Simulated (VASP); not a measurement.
**TbCd in VASP: convergence with SIGMA**

Crystal: TbCd.

```
CELL_PARAMETERS angstrom
3.73400 0.00000 0.00000
0.00000 3.73400 0.00000
0.00000 0.00000 3.73400
ATOMIC_POSITIONS crystal
Tb 0.00000 0.00000 0.00000
Cd 0.50000 0.50000 0.50000
```

| Item | Value |
| --- | --- |
| Program | VASP 6.6.1 |
| Task | single point |
| Functional | LDA |
| Potentials or basis | VASP PAW PBE potentials, release 64 (Tb_3, Cd), 4f in core |
| Cutoff | 600 eV |
| k mesh | 7 × 7 × 7 |
| Occupations | methfessel-paxton, width 0.3 eV |
| Spin | collinear spin, ferromagnetic start |
| Starting moments | [6.0, 0.0] μB |

These are the settings of the first run; the series varies SIGMA, with any setting tied to it.

Hardware: 1 thread of Intel(R) Xeon(R) Platinum 8488C (Sapphire Rapids) (shared host).

| SIGMA | energy less the tightest run, at zero smearing (meV/atom) | pressure (GPa) | largest site moment (μB) | SCF cycles | CPU time (s) | peak memory (GiB) |
| --- | --- | --- | --- | --- | --- | --- |
| 0.3 eV | -0.40 | -4.43 | 0.00 | 14 | 40 | 0.18 |
| 0.2 eV | 0.19 | -4.40 | 0.00 | 15 | 39 | 0.19 |
| 0.15 eV | 0.20 | -4.38 | 0.00 | 16 | 48 | 0.18 |
| 0.1 eV | -0.01 | -4.38 | 0.00 | 16 | 43 | 0.19 |
| 0.05 eV | -0.15 | -4.37 | 0.00 | 16 | 61 | 0.18 |
| 0.02 eV | -0.02 | -4.38 | 0.03 | 19 | 50 | 0.19 |
| 0.01 eV | 0.00 | -4.35 | 0.07 | 15 | 40 | 0.18 |

Against the tightest run, the energy stays within 1 meV/atom from 0.3 eV on; the pressure stays within 0.1 GPa from 0.3 eV on. Not settled before the last step: the largest site moment (to 0.02 μB). Narrower smearing needs a denser k mesh, so at a fixed mesh the narrowest width isn't the most accurate. The tightest run that finished is the yardstick and may itself not be fully converged.

Caveat, for the tightest run too: the magnetic or orbital state may not be the lowest; the PAW data sets were made with another functional, which shifts forces and pressure a little. The state reached can hang on the start; a lower one may exist.
